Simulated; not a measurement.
# Relaxing RbHg2

The calculation used DFT PBEsol, scalar-relativistic, plane waves, PAW. Run with 420 eV cutoff, 12×12×10 k-mesh, Gaussian smearing of 0.10 eV, no spin polarisation.

What was changed in NaHg2: Na → Rb on all its sites, cell and atoms relaxed.

Spin–orbit coupling is left out, which can shift energies with elements as heavy as these.

Command:

```bash
dft run input.yaml --threads 1 --pin off --max-ram 2560MiB --backend cpu --events-out ev --progress --plain --runs-dir out
```

Input:

```yaml
crystal:
  lattice:
    - [5.2442673633, 0.0, 0.0]
    - [-2.6221336816, 4.5416687608, 0.0]
    - [0.0, 0.0, 4.2893236131]
  atoms:
    - { symbol: Rb, position: [0.0, 0.0, 0.0] }
    - { symbol: Hg, position: [0.3333333333, 0.6666666667, 0.5] }
    - { symbol: Hg, position: [0.6666666667, 0.3333333333, 0.5] }
basis:
  ecutwfc: 420
kpoints:
  mp_grid: { grid: [12, 12, 10] }
hamiltonian:
  xc: pbesol
scf:
  occupations: { method: gaussian, width: 0.1 }
output:
  forces: true
  stress: true
  eigenvalues: true
relax:
  adjacent_minimum: "off"
  f_tol: 0.01
  max_steps: 60
  cell: { stress_tol: 0.1 }
```

F is the free energy. Steps run on the plane waves of an earlier cell, but the last one, and at times one on the way, on a freshly chosen basis, so a repeated geometry can differ a little in energy.

Steps:

```csv
step,F − F(1) (eV),largest force component (eV/Å),V (Å³/atom),P (GPa)
1,0.0000,0.000,34.054,0.00
2,-0.0003,0.000,34.078,0.01
3,-0.0024,0.000,34.530,0.02
4,-0.0025,0.000,34.521,0.00
5,-0.0026,0.000,34.521,0.00
```

Relaxed structure:

```cif
data_structure
_symmetry_space_group_name_H-M 'P 1'
_symmetry_Int_Tables_number 1
_cell_length_a 5.1771
_cell_length_b 5.1771
_cell_length_c 4.4616
_cell_angle_alpha 90.000
_cell_angle_beta 90.000
_cell_angle_gamma 120.000
_cell_volume 103.56
loop_
_atom_site_label
_atom_site_type_symbol
_atom_site_fract_x
_atom_site_fract_y
_atom_site_fract_z
_atom_site_occupancy
Rb1 Rb 0.00000 0.00000 0.00000 1
Hg1 Hg 0.33333 0.66667 0.50000 1
Hg2 Hg 0.66667 0.33333 0.50000 1
```

Symmetry: P6/mmm, No. 191, hexagonal system. Conventional cell: a = 5.177 Å, b = 5.177 Å, c = 4.462 Å, α = 90.00°, β = 90.00°, γ = 120.00°. Rb (site symmetry 6/mmm) has 12 Hg at 3.73 Å as nearest neighbours. Hg (site symmetry -6m2) has 3 Hg at 2.99 Å as nearest neighbours.

The run converged. Time: 82 s on 1 thread of Arm Neoverse V2, on a shared host, peak memory 0.48 GiB.